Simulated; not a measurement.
SbI3 (R-3) from a database of computed structures was relaxed with 3 functionals in a plane-wave code, cell and atoms free, the symmetry of the start kept (meshes: PBE-D3(BJ) 4×4×4, r2SCAN+rVV10 4×4×4, PBE-D4 4×4×4). Calculated for a static, non-magnetic cell.

The PBE-D4 result:
```cif
data_structure
_symmetry_space_group_name_H-M 'P 1'
_symmetry_Int_Tables_number 1
_cell_length_a 8.0334
_cell_length_b 8.0334
_cell_length_c 8.0334
_cell_angle_alpha 54.662
_cell_angle_beta 54.662
_cell_angle_gamma 54.662
_cell_volume 321.00
loop_
_atom_site_label
_atom_site_type_symbol
_atom_site_fract_x
_atom_site_fract_y
_atom_site_fract_z
_atom_site_occupancy
Sb1 Sb 0.83279 0.83279 0.83279 1
Sb2 Sb 0.16721 0.16721 0.16721 1
I1 I 0.25452 0.92151 0.58467 1
I2 I 0.92151 0.58467 0.25452 1
I3 I 0.58467 0.25452 0.92151 1
I4 I 0.74548 0.07849 0.41533 1
I5 I 0.07849 0.41533 0.74548 1
I6 I 0.41533 0.74548 0.07849 1
```

It is trigonal, R-3 (No. 148); conventional cell a = 7.377 Å, c = 20.435 Å, 40.13 Å³ an atom. Sb is surrounded by 6 I at 3.02–3.05 Å; I is surrounded by 2 Sb at 3.02–3.05 Å.

(1) Order the functionals by the relaxed volume, smallest first.
A. PBE-D4
B. PBE-D3(BJ)
C. r2SCAN+rVV10

(2) How does the cell change with PBE-D3(BJ)?

(3) What lattice does r2SCAN+rVV10 give?

## Answers

(1) A (40.13 Å³/atom), B (40.41 Å³/atom), C (41.18 Å³/atom).

(2) a = 7.393 Å, c = 20.489 Å; the volume differs by +0.7 % from PBE-D4's. Around Sb lie 6 I at 3.02–3.05 Å; around I lie 2 Sb at 3.02–3.05 Å.

(3) a = 7.424 Å, c = 20.708 Å; the volume differs by +2.6 % from PBE-D4's. Sb is surrounded by 6 I at 3.00–3.07 Å; I is surrounded by 2 Sb at 3.00–3.07 Å.

Wall time of the runs with 8 atoms in the input: PBE band structure, 23 s; PBE-D4 relaxation, 33 s; PBE-D3(BJ) relaxation, 63 s; r2SCAN+rVV10 relaxation, 2.9 min. They ran on 2 threads of AMD EPYC 7R13 (Zen 3). Launch command: `dft run input.yaml --threads 2 --pin off --max-ram 29491MiB --backend cpu --events-out ev --progress --plain --runs-dir out`. The times give a sense of scale, and aren't a controlled comparison. The hosts were shared, and the program was a development build.
